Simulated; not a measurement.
A plane-wave DFT run (scalar-relativistic PAW potentials unless the input names others): input and command.

```yaml
crystal:
  lattice:
    - [0.0, 2.4031036955, 2.4031036955]
    - [2.4031036955, 0.0, 2.4031036955]
    - [2.4031036955, 2.4031036955, 0.0]
  atoms:
    - { symbol: Ag, position: [0.0, 0.0, 0.0] }
    - { symbol: F, position: [0.5, 0.5, 0.5] }
basis:
  ecutwfc: 420
kpoints:
  mp_grid: { grid: [14, 14, 14] }
hamiltonian:
  xc: pbe
  dispersion: d3bjatm
scf:
  occupations: { method: gaussian, width: 0.1 }
  initial_density: { chi_scale: 0.3 }
output:
  forces: true
  eigenvalues: true
  stress: true
```

```bash
dft run input.yaml --threads 1 --pin off --max-ram 2560MiB --backend cpu --events-out ev --progress --plain --runs-dir out
```

Abridged log:
```
Pseudopotentials: kind: paw
Pseudopotential: Ag, paw, valence charge 19, recommended cutoff 420 eV (normal)
Pseudopotential: F, paw, valence charge 7, recommended cutoff 420 eV (normal)
Functional definition: PBE
Crystal: 2 atoms, lattice volume = 27.755 Å³
Basis set: ecut = 420 eV, 537 PW (Γ), exchange–correlation on 48×48×48 points (8 copies of the dense FFT grid, shifted against one another)
Bands: 17, of which v1, the nominal top of the filled ones, is band 13 counted from 1 (12 counted from 0)
Symmetry: 48 space group operations
Space group: Fm-3m (ITA 225), of the structure as read, at distance tolerance 3.0e-5 Å
k-points: 104 of 2744
Initial density: superposition of atomic densities (chi_scale 0.3, normalization cell, long waves kept (reshape's long-wave potential 0.00 eV rms))
Initial wavefunctions: pseudopotential atomic-orbital guess
Functional: x = pbe(κ = 0.804, μ = 0.21951497), c = pbe(β = 0.06672455)
SCF iter   1: F=—  HF=-8466.861658 eV  |F-HF|=—  |Δ(HF+E_count)|=         —  Δρ=9.81e-1  dr2=2.81e2  ethr=3.10e-3  ⟨swp⟩=5.9  Hψ=9373  notcnv=0
SCF iter   2: F=—  HF=-8412.416000 eV  |F-HF|=—  |Δ(HF+E_count)|=    5.44e1  Δρ=6.58e-1  dr2=6.71e1  ethr=3.10e-3  ⟨swp⟩=4.3  Hψ=6520  notcnv=0  defer=22
SCF iter   3: F=—  HF=-8399.463255 eV  |F-HF|=—  |Δ(HF+E_count)|=    1.30e1  Δρ=1.23e-1  dr2=3.63e0  ethr=3.10e-3  ⟨swp⟩=4.1  Hψ=6085  notcnv=0  defer=8
SCF iter   4: F=—  HF=-8398.385842 eV  |F-HF|=—  |Δ(HF+E_count)|=    1.08e0  Δρ=3.90e-2  dr2=2.22e-1  ethr=3.10e-3  ⟨swp⟩=3.0  Hψ=4491  notcnv=0
SCF iter   5: F=—  HF=-8398.359926 eV  |F-HF|=—  |Δ(HF+E_count)|=   2.59e-2  Δρ=7.18e-3  dr2=1.24e-2  ethr=8.53e-4  ⟨swp⟩=2.0  Hψ=3776  notcnv=0
SCF iter   6: F=—  HF=-8398.369924 eV  |F-HF|=—  |Δ(HF+E_count)|=   1.00e-2  Δρ=2.02e-3  dr2=1.09e-3  ethr=4.75e-5  ⟨swp⟩=2.1  Hψ=3026  notcnv=0
SCF iter   7: F=—  HF=-8398.369651 eV  |F-HF|=—  |Δ(HF+E_count)|=   2.72e-4  Δρ=2.07e-4  dr2=5.56e-6  ethr=4.21e-6  ⟨swp⟩=2.0  Hψ=2298  notcnv=0
SCF iter   8: F=—  HF=-8398.369645 eV  |F-HF|=—  |Δ(HF+E_count)|=   6.02e-6  Δρ=3.39e-5  dr2=3.57e-7  ethr=2.14e-8  ⟨swp⟩=2.0  Hψ=3125  notcnv=0
SCF iter   9: F=-8398.369645 eV  HF=-8398.369645 eV  |F-HF|=6.61e-9  |Δ(HF+E_count)|=   3.83e-9  Δρ=7.21e-6  dr2=1.71e-8  ethr=3.85e-10  ⟨swp⟩=5.6  Hψ=8537  notcnv=0
SCF 1 converged in 9 iterations: F = -8398.369645 eV  dr2 = 1.71e-8
SCF converged after 9 iterations
Free energy (F): -8398.369645 eV
Harris-Foulkes:  -8398.369645 eV  (|F-HF|=6.61e-9)
Internal energy: -8398.367119 eV  (E = F + TS)
E sigma→0 (E₀):  -8398.368382 eV
Entropy (-TS):   -0.002527 eV (-1.263 meV/atom)
Fermi energy:    10.662911 eV
  E_disp       = -0.481900  (pairwise vdW)
--- Forces (eV/Å), atoms counted from 1 ---
  atom   1  Ag     0.00000000     0.00000000     0.00000000
  atom   2  F      0.00000000     0.00000000     0.00000000
--- Stress (GPa, compression-positive) ---
        8.443571       0.000000       0.000000
        0.000000       8.443571       0.000000
        0.000000       0.000000       8.443571
  P = ⅓ Tr σ = 8.4436 GPa (84.436 kbar)
```

Apart from outputs and empty bands, the input differs from a reference run on usual settings in hamiltonian.dispersion: "d3bj" → "d3bjatm"; scf.initial_density.chi_scale: not typed → 0.3. The reference, at the same geometry (not necessarily relaxed), gave pressure 7.95 GPa, largest force 0.000 eV/Å, no gap on the mesh. This run converged in 9 SCF iterations (reference: 6) with an energy at zero smearing 21.99 meV/atom above the reference's (the Hamiltonian itself differs), pressure 8.44 GPa, largest force 0.000 eV/Å, no gap on the mesh.

The run took 2.9 s on 1 thread of Arm Neoverse V2, on a shared host, peak memory 0.3 GiB.